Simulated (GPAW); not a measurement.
# Ga (Cmcm) in GPAW: settings compared

The runs below take Ga through single point, relaxation of cell and atoms, with PBE, PBEsol.

All numbers are computed with GPAW 26.7.0; they aren't measurements. Logs are shortened: lines on timing, memory, paths and dates and some standing lists are left out, and cuts for length are marked. The log counts tension as positive stress, the text compression.

## (1) The crystal as given

The structure is orthorhombic, space group Cmcm (No. 63). Conventional cell: a = 2.900 Å, b = 8.130 Å, c = 3.170 Å, α = 90.00°, β = 90.00°, γ = 90.00°. Ga (site symmetry m2m) has 8 Ga at 2.68 to 2.90 Å as nearest neighbours.

This isn't the form of Ga at room conditions, which is orthorhombic.

## (2) Single point, PBE

The input, run.py:

```python
from ase.dft.bandgap import bandgap
from ase.io import read, write
from ase.units import GPa
from gpaw import GPAW, PW

atoms = read('POSCAR')

calc = GPAW(mode=PW(450),
            xc='PBE',
            kpts={'size': (8, 8, 7), 'gamma': True},
            occupations={'name': 'fermi-dirac', 'width': 0.05},
            nbands=10,
            maxiter=120,
            txt='gpaw.txt')
atoms.calc = calc
energy = atoms.get_potential_energy()
forces = atoms.get_forces()
stress = atoms.get_stress()
calc.write('gs.gpw')
write('result.traj', atoms)
print(f'Energy: {energy:.6f} eV')
print('Forces (eV/A):')
print(forces.round(4))
print('Stress (GPa):', (stress / GPa).round(3))
print('Fermi level:', round(calc.get_fermi_level(), 4), 'eV')
print(f'Gap: {bandgap(calc)[0]:.4f} eV, direct: {bandgap(calc, direct=True)[0]:.4f} eV')
```

The input, POSCAR:

```
Ga
1.0
    1.4500000000     -4.0650000000      0.0000000000
    1.4500000000      4.0650000000      0.0000000000
    0.0000000000      0.0000000000      3.1700000000
Ga
2
Direct
    0.1330000000      0.8670000000      0.7500000000
    0.8670000000      0.1330000000      0.2500000000
```

Potentials or basis: GPAW PAW data sets (gpaw-data 1.2.1), pw.

On the command line:

```
OMP_NUM_THREADS=1 python run.py
```

gpaw.txt:

```text
__  _  _
 | _ |_)|_||  |
 |__||  | ||/\| - 26.7.0

Input parameters:
  mode=PW(ecut=450.00000000000006),
  kpts=MonkhorstPack(size=(8, 8, 7), gamma=True),
  maxiter=120,
  nbands=10,
  occupations=Occupations(name='fermi-dirac', width=0.05),
  xc=XC(name='PBE')

Diagonalizing LCAO Hamiltonian
Converting LCAO to pw mode

           Ga

       Ga

Atoms  # Å, Bohr magnetons
|   | symbol |        x |         y |        z |    initial magnetic moments |
|---|--------|----------|-----------|----------|-----------------------------|
| 0 |     Ga | 1.450000 |  2.983710 | 2.377500 | ( 0.0000,  0.0000,  0.0000) |
| 1 |     Ga | 1.450000 | -2.983710 | 0.792500 | ( 0.0000,  0.0000,  0.0000) |

Unit cell  # Å
| periodic |        x |         y |        z |  lengths |     angles |
|----------|----------|-----------|----------|----------|------------|
|      yes | 1.450000 | -4.065000 | 0.000000 | 4.315869 |  90.000000 |
|      yes | 1.450000 |  4.065000 | 0.000000 | 4.315869 |  90.000000 |
|      yes | 0.000000 |  0.000000 | 3.170000 | 3.170000 | 140.737003 |

Number of symmetries: 4
Symmetry operations  # r_c * U_cc + t_c -> r_c
|   | kind |            matrix            |
|---|------|------------------------------|
| 0 |  E   |  1, 0, 0,  0, 1, 0,  0, 0, 1 |
| 1 |  C2  |  0, 1, 0,  1, 0, 0,  0, 0,-1 |
| 2 |  σ   |  0,-1, 0, -1, 0, 0,  0, 0, 1 |
| 3 |  i   | -1, 0, 0,  0,-1, 0,  0, 0,-1 |

BZ-sampling:
  Number of BZ points: 448
  Number of IBZ points: 129

  Monkhorst-Pack size: [8, 8, 7]
  Monkhorst-Pack shift: [0.0625, 0.0625, 0.0]

K-points  # in reciprocal-cell coordinates
|     |                                coordinates |     weight |
|-----|--------------------------------------------|------------|
|   0 | (  0.00000000,   0.00000000,   0.00000000) | 0.00223214 |
|   1 | (  0.00000000,   0.00000000,   0.14285714) | 0.00446429 |
|   2 | (  0.00000000,   0.00000000,   0.28571429) | 0.00446429 |
|   3 | (  0.00000000,   0.00000000,   0.42857143) | 0.00446429 |
|   4 | (  0.12500000,  -0.12500000,  -0.42857143) | 0.00446429 |
|   5 | (  0.12500000,  -0.12500000,  -0.28571429) | 0.00446429 |
|   6 | (  0.12500000,  -0.12500000,  -0.14285714) | 0.00446429 |
|   7 | (  0.12500000,  -0.12500000,   0.00000000) | 0.00446429 |
|   8 | (  0.12500000,  -0.12500000,   0.14285714) | 0.00446429 |
|   9 | (  0.12500000,  -0.12500000,   0.28571429) | 0.00446429 |
| ... |                                            |            |
| 128 | (  0.50000000,   0.50000000,   0.42857143) | 0.00446429 |

Plane wave coefficients: 826
Cutoff: 450.00000000000006 eV

Spin-components: 1 (collinear spins)
Bands:           10
Projectors:      10
Spin-degeneracy: 2
Datatype:        complex128

Parallelization:
  kpt:    1
  domain: 1
  band:   1

Density:
  Valence electrons: 6.0
  Components: 1
  Grid points: [24 24 16]
  Charge: 0.0  # |e|

Potential:
  Grid points: [24 24 16]

species:
  Ga:
    name:    Gallium
    Z:       31.0
    valence: 3
    core:    28
    charge:  0.0  # [|e|]
    compensation charges:
      type: gauss
      rc: 0.37  # [Å]
      lmax: 2
    cutoffs:
      filter: 2.06  # [Å]
      core: 4.17  # [Å]
    projectors
    | kind |    occ | energy [eV] | rcut [Å] |
    |------|--------|-------------|----------|
    |   4s |  2.000 |      -8.945 |    1.164 |
    |   4p |  1.000 |      -2.580 |    1.164 |
    |    s |        |      18.266 |    1.164 |
    |    p |        |      24.631 |    1.164 |
    |    d |        |       0.000 |    1.164 |

    Using partial waves for Ga as LCAO basis

Reference energy: -105769.343058  # eV

eigensolver:
  PPCG
  Converge bands: occupied
  niter=2

density mixing:
  MSR1-Mixer
  Pratt-step length: 0.05
  Maximum mixing coefficient: 0.75
  Old densities: 10
  SVD Regularization: 0.005
  Good broyden scale: 1.0
  Trust region scale: 1.0
  Backstep threshold: 4.0
  History deletion threshold: 6.0
  Fourier metric: weight=20.0, sigma=0.015

occupation numbers:
  Fermi-Dirac:
    width: 0.0500  # eV

poisson solver:
  ecut: 3600.0000000000005  # eV

xc functional:
  name: PBE with 2 nearest neighbor stencil

convergence criteria:
- Maximum [total energy] change in last 3 cyles: 0.0005 eV / valence electron
- Maximum integral of absolute [dens]ity change: 0.0001 electrons / valence electron
- Maximum integral of absolute [eigenst]ate change: 4e-08 eV^2 / valence electron
maximum number of iterations: 120

SCF iterations
|iter     | |      energy | eigst |  dens |
|---------|-|-------------|-------|-------|
|iter:   1| |   -5.775257 | -0.90 |       |
|iter:   2| |   -5.774392 | -3.25 | -1.05 |
|iter:   3| |   -5.763645 | -3.60 | -1.08 |
|iter:   4| |   -5.763022 | -4.35 | -1.59 |
|iter:   5| |   -5.763030c| -5.76 | -2.71 |
|iter:   6| |   -5.763032c| -7.00 | -3.33 |
|iter:   7| |   -5.763032c| -7.72c| -4.17c|

Converged in 7 steps
Energy contributions relative to reference atoms: (reference = -105769.343058)

Energy contributions:
  Kinetic:          18.865409
  Coulomb:         -15.058537
  Zero:              0.019900
  External:          0.000000
  Xc:               -9.585893
  Entropy:          -0.007824
  Spinorbit:         0.000000
  ----------------------------
  Free energy:      -5.766944
  Extrapolated:     -5.763032

dipole moment: (-0.000043, 0.000000, -0.000046)  # |e|*Ang

Fermi level: 6.389
Eigenvalues  # (at kpt = [0.000, 0.000, 0.000])
| band index |      eig [eV] | occ [0-2] |
|------------|---------------|-----------|
|          0 |        -4.922 |     2.000 |
|          1 |         4.040 |     2.000 |
|          2 |         4.728 |     2.000 |
|          3 |         9.233 |     0.000 |
|          4 |        12.870 |     0.000 |
|          5 |        14.177 |     0.000 |
|          6 |        15.088 |     0.000 |
|          7 |        16.706 |     0.000 |
|          8 |        17.639 |     0.000 |
|          9 |        17.792 |     0.000 |

No gap
No difference between direct/indirect transitions

Forces  # eV/Ang
|       x |        y |        z |
|---------|----------|----------|
| 0.00000 | -0.25557 | -0.00000 |  # Ga   0
| 0.00000 |  0.25557 |  0.00000 |  # Ga   1

Stress tensor  # eV/Ang^3
|         x |         y |         z |
|-----------|-----------|-----------|
| -0.005929 | -0.000000 |  0.000000 |
| -0.000000 | -0.022546 | -0.000000 |
|  0.000000 | -0.000000 | -0.007681 |

# Writing to gs.gpw (mode='')
```

It took 14 s on 1 thread of Arm Neoverse V2, shared host; peak memory 0.16 GiB.

Results:

```
Free energy            : -5.7669 eV
Pressure               : 1.9 GPa
Largest force          : 0.256 eV/Å
Band gap on the k mesh : none (metal or under the smearing width)
```

Forces on the atoms (eV/Å):
```
Ga   0.000 -0.256  0.000
Ga   0.000  0.256  0.000
```

Levels at points of the mesh, in eV from the Fermi level:
| k point | band 1 | band 2 | band 3 | band 4 | band 5 | band 6 |
| --- | --- | --- | --- | --- | --- | --- |
| (0.00, 0.00, 0.00) | -11.31 | -2.35 | -1.66 | 2.84 | 6.48 | 7.79 |
| (0.50, 0.00, 0.00) | -6.86 | -5.50 | -1.84 | -0.51 | 6.47 | 6.69 |
| (0.50, 0.50, 0.00) | -9.30 | -8.66 | 5.09 | 5.76 | 5.80 | 7.03 |

Caveat: the cutoff is short for stress and forces, so pressures can be off by a GPa or more; the program warned that so skewed a cell can give wrong results.

## (3) Relaxation of cell and atoms, PBEsol

The input, run.py:

```python
from ase import Atoms
from ase.filters import FrechetCellFilter
from ase.io import write
from ase.optimize import BFGS
from gpaw import GPAW, PW, setup_paths

setup_paths.insert(0, '.')

atoms = Atoms(['Ga', 'Ga'],
              cell=[[1.45, -4.065, 0.0],
                    [1.45, 4.065, 0.0],
                    [0.0, 0.0, 3.17]],
              scaled_positions=[[0.133, 0.867, 0.75],
                                [0.867, 0.133, 0.25]],
              pbc=True)

calc = GPAW(mode=PW(600),
            xc='PBEsol',
            kpts={'size': (8, 8, 7), 'gamma': True},
            occupations={'name': 'fermi-dirac', 'width': 0.05},
            nbands=10,
            convergence={'density': 1e-05, 'forces': 0.0001},
            maxiter=150,
            txt='gpaw.txt')
atoms.calc = calc
opt = BFGS(FrechetCellFilter(atoms), trajectory='relax.traj', logfile='-')
done = opt.run(fmax=0.02, steps=60)
calc.write('gs.gpw')
write('result.traj', atoms)
print('Converged:', done)
print('Cell:', atoms.cell.cellpar().round(4))
print('Volume:', round(atoms.get_volume(), 4))
print(atoms.get_scaled_positions().round(5))
```

Potentials or basis: PAW data sets generated in the run's folder for this functional, pw.

On the command line:

```
gpaw-setup -f PBEsol Ga
OMP_NUM_THREADS=1 python run.py
```

Wall time 10 min (1 thread of Arm Neoverse V1, shared host); peak memory 0.36 GiB.

Results (log left out):

```
Free energy                            : -6.6750 eV
Relaxed volume                         : 18.12 Å³/atom
Relaxed cell                           : a = 4.107 Å, b = 4.107 Å, c = 3.422 Å, α = 90.00°, β = 90.00°, γ = 141.11°
Space group after relaxing (to 0.05 Å) : Cmcm (No. 63)
Energy gained by relaxing              : 16.9 meV/atom
Ionic steps                            : 23
Pressure after relaxing                : 0.1 GPa
Largest force after relaxing           : 0.019 eV/Å
Band gap on the k mesh                 : none (metal or under the smearing width)
```

Forces in eV/Å, atoms in the order of the input:
```
Ga   0.000 -0.019  0.000
Ga   0.000  0.019  0.000
```

Stress tensor (GPa, compression positive):
```
-0.05  0.00  0.00
 0.00  0.16  0.00
 0.00  0.00  0.13
```

Step by step:
| step | energy change (eV) | largest force (eV/Å) | pressure (GPa) | volume (Å³) |
| --- | --- | --- | --- | --- |
| 1 | 0.0000 | 0.2553 | -1.53 | 37.37 |
| 2 | -0.0037 | 0.2141 | -1.36 | 37.23 |
| 3 | -0.0151 | 0.0788 | 0.17 | 36.25 |
| 4 | -0.0157 | 0.0554 | 0.07 | 36.30 |
| 5 | -0.0188 | 0.0249 | -0.15 | 36.38 |
| 6 | -0.0230 | 0.0403 | 0.01 | 36.31 |
| 7 | 0.0113 | 0.1651 | 1.56 | 35.71 |
| 8 | -0.0191 | 0.0651 | 0.45 | 36.08 |
| 9 | -0.0002 | 0.1669 | -0.33 | 36.54 |
| 10 | 0.0163 | 0.2382 | -0.02 | 36.80 |
| 11 | -0.0025 | 0.1351 | -0.53 | 36.69 |
| 12 | -0.0023 | 0.0594 | -0.41 | 36.58 |
| 13 | -0.0045 | 0.0515 | -0.52 | 36.62 |
| 14 | -0.0058 | 0.0332 | -0.35 | 36.56 |
| 15 | -0.0067 | 0.0004 | -0.22 | 36.46 |
| 16 | -0.0090 | 0.0540 | 0.38 | 36.09 |
| 17 | -0.0069 | 0.4152 | 2.74 | 34.83 |
| 18 | -0.0129 | 0.0935 | 0.95 | 35.76 |
| 19 | -0.0185 | 0.1396 | 1.28 | 35.55 |
| 20 | 0.1700 | 0.6593 | 9.54 | 33.11 |
| 21 | -0.0330 | 0.0253 | 0.45 | 35.98 |
| 22 | -0.0334 | 0.0312 | 0.37 | 36.03 |
| 23 | -0.0338 | 0.0185 | 0.08 | 36.23 |

Final structure:
```yaml
crystal:
  lattice:
    - [1.36717, -3.87251, 0.00000]
    - [1.36717, 3.87251, 0.00000]
    - [0.00000, 0.00000, 3.42201]
  atoms:
    - { symbol: Ga, position: [0.13394, 0.86606, 0.75000] }
    - { symbol: Ga, position: [0.86606, 0.13394, 0.25000] }
```

Levels at points of the mesh, in eV from the Fermi level:
| k point | band 1 | band 2 | band 3 | band 4 | band 5 | band 6 |
| --- | --- | --- | --- | --- | --- | --- |
| (0.00, 0.00, 0.00) | -11.44 | -1.66 | -1.14 | 0.77 | 4.74 | 10.28 |
| (0.50, 0.00, 0.00) | -6.08 | -5.16 | -1.15 | 0.47 | 5.43 | 6.65 |
| (0.50, 0.50, 0.00) | -9.26 | -8.48 | 3.22 | 4.13 | 5.20 | 5.56 |

Caveat: the real-space grid changes only in steps as the cell moves; the program warned that so skewed a cell can give wrong results.
